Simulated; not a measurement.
# InHg: all-electron results

```yaml
crystal:
  lattice:
    - [1.78600, 1.03115, 4.38933]
    - [-1.78600, 1.03115, 4.38933]
    - [0.00000, -2.06230, 4.38933]
  atoms:
    - { symbol: In, position: [0.50000, 0.50000, 0.50000] }
    - { symbol: Hg, position: [0.00000, 0.00000, 0.00000] }
```

Atom numbers follow the list: In1, Hg2.

The conventional cell has a = 3.572 Å, b = 3.572 Å, c = 13.168 Å, α = 90.00°, β = 90.00°, γ = 120.00°. In (atom 1) is surrounded by 6 Hg at 3.01 Å. Hg (atom 2) is surrounded by 6 In at 3.01 Å.

The cell is COD entry 2106113, as deposited and not checked against the literature; nothing was relaxed.

Spin–orbit coupling is left out, though it moves levels of the heavy atoms by tenths of an eV or more.

All numbers are computed: DFT, PBE, all-electron LAPW, scalar-relativistic; DFT, PBE, PAW with the program's default frozen-core files, scalar-relativistic.

For LAPW: a Γ-centred 11×11×11 k mesh, Fermi–Dirac smearing of 0.05 eV, basis error target 1 meV/atom, no spin polarisation. PAW takes a cutoff of 420 eV at this cell. The runs share mesh, smearing and spin set-up. Values come from LAPW unless marked.

- Löwdin charges (with 0.14 e of the cell spilling out of the atomic basis, so their sizes and signs hang on that basis): In1 -0.81, Hg2 0.96 e
- Volume per atom: 163.7 bohr³

Task: Predict this quantity. Pressure at this cell.

Result: 45.9 kbar.

Task: Give the computed value. Band gap.

Result: none: with an odd electron count and no spin polarisation the bands can't all be full, a metal in this set-up (spin order or a larger cell could open a gap).

Task: Give the computed value. Stress xx, yy, zz (compression positive).

Result: 4.38, 4.38, 5.01 GPa.

Task: Give the computed value. Bader charges (from the PAW run).

Result: In1 +0.40, Hg2 -0.40 e.

Task: Density of states at the Fermi level (0.2 eV bin): what does the calculation give?

Result: 0.80 states/eV per cell.

Cost: of two timed runs behind this (inputs of 2 atoms), the shorter needed 22 s of wall time and the longer 68 s, on one thread of Arm Neoverse V1. Launch command: `dft run input.yaml --threads 1 --pin off --max-ram 2048MiB --backend cpu --events-out ev --progress --plain --runs-dir out`. The hosts were shared, so the times are rough. The program was a development build.
